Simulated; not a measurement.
Runs of the program on Ag. It takes space group Fm-3m (No. 225, cubic). The conventional cell has a = 4.085 Å, b = 4.085 Å, c = 4.085 Å, α = 90.00°, β = 90.00°, γ = 90.00°. Around Ag (site symmetry m-3m) lie 12 Ag at 2.89 Å.

| task | level | potentials or basis | spin | U | cell | k mesh | cutoff (eV) | smearing | start of the occupations | double counting | hubbard projectors | optics k mesh | broadening | basis error allowed | other keys | mesh quality | gap on the mesh (eV) | pressure (GPa) |
| --- | --- | --- | --- | --- | --- | --- | --- | --- | --- | --- | --- | --- | --- | --- | --- | --- | --- | --- |
| band structure | r2SCAN+D4+U | all-electron LAPW, inner shells corrected to Dirac's equation | off | Ag d U = 8 eV | cell stretched | 11 × 11 × 11 | 200 | fermi-dirac 0.1 eV | auto | fll | atomic | - | - | 0.002 eV/atom | scf.occupations.method = fermi_dirac; scf.occupations.width = 0.1 | not flagged | - | -8.3 |
| optical spectrum | PBE-LYP | all-electron LAPW, scalar-relativistic | off | - | volume scaled by 1.04 | 11 × 11 × 11 | 216 | fermi-dirac 0.15 eV | - | - | - | 16 × 16 × 16 | 0.2 eV | 0.002 eV/atom | - | not flagged | none | - |
| band structure | PBEsol+U | all-electron LAPW, scalar-relativistic | collinear, random start | Ag d U = 1 eV | as given | 11 × 11 × 11 | 240 | fermi-dirac 0.025 eV | random | fll | ortho-atomic | - | - | 0.001 eV/atom | - | not flagged | - | -2.5 |
| single point | PBE | all-electron LAPW, scalar-relativistic | off | - | as given | 6 × 6 × 6 | 213 | fermi-dirac 0.03 eV | - | - | - | - | - | 0.003 eV/atom | - | coarse | none | (a) |

Question: Estimate the missing entries.

Answer: (a) 5.5.

Caveats: some runs use coarse meshes; U is the effective U less J, on atomic orbitals that reach past the spheres (some runs); the U is typed as a test and isn't derived for this compound (some runs); U without spin polarisation on a metal has little footing (some runs); pairwise dispersion overbinds metals, which lowers pressure and volume (some runs); local fields are left out (some runs); spectra need much finer meshes, so this one isn't converged (some runs); independent-particle spectra lack excitons (some runs).

A k mesh can miss the band edges, and the runs leave out spin-orbit coupling on Ag.

A gap of «none» marks a metal or a gap under the smearing width.

Run times: 4 timed runs behind this took 2 to 48 s of wall time each, on one thread of Intel Xeon Platinum 8259CL (Skylake/Cascade Lake). Among them: PBE single point, 2 s; r2SCAN+D4+U band structure, 11 s; PBEsol+U band structure, 23 s. Launch command: `dft run input.yaml --threads 1 --pin off --max-ram 2560MiB --backend cpu --events-out ev --progress --plain --runs-dir out`. The times give a sense of scale, and aren't a controlled comparison. The hosts were shared with other jobs. The program was a development build.
